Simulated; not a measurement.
Runs of the program on MoPt. It takes space group P-6m2 (No. 187, hexagonal). Conventional cell: a = 2.821 Å, b = 2.821 Å, c = 4.527 Å, α = 90.00°, β = 90.00°, γ = 120.00°. Pt (site symmetry -6m2) is surrounded by 6 Mo at 2.79 Å and 6 Pt at 2.82 Å. Around Mo (site symmetry -6m2) lie 6 Pt at 2.79 Å and 6 Mo at 2.82 Å. The cell comes from a database or a generator and needn't be the stable form of this composition.

```tsv
level	cutoff (eV)	gap on the mesh (eV)	pressure (GPa)	relaxed volume (Å³/atom)
revPBE	420	none	0.0	(a)
BLYP	420	none	0.0	(b)
r2SCAN	500	none	0.0	15.23
LDA	420	none	0.0	14.72
RPBE	420	none	0.0	15.72
```

Alike in all rows: task relaxation of cell and atoms; potentials or basis built-in PAW; no spin polarisation; cell relaxed; k mesh 11 × 11 × 6; smearing fermi-dirac 0.05 eV.

Question: Estimate the missing entries.

Answer: (a) 15.65; (b) 16.26.

Caveats: the plane-wave basis is chosen anew once the cell has moved, so the energies of steps on either side of that aren't comparable; the PAW data sets come from PBE, with cores solved anew for the run's functional, which leaves a small shift of forces and pressure.

A k mesh can miss the band edges, and the runs leave out spin-orbit coupling on Mo, Pt.

A gap of «none» marks a metal or a gap under the smearing width.

Wall times with 2 atoms in the input: LDA cell relaxation, 9.8 s; RPBE cell relaxation, 9.9 s; revPBE cell relaxation, 11 s; BLYP cell relaxation, 11 s; r2SCAN cell relaxation, 27 s. They ran on 2 threads of Arm Neoverse V2. The times give a sense of scale, and aren't a controlled comparison. The hosts were shared, so the times are rough. The program was a development build.
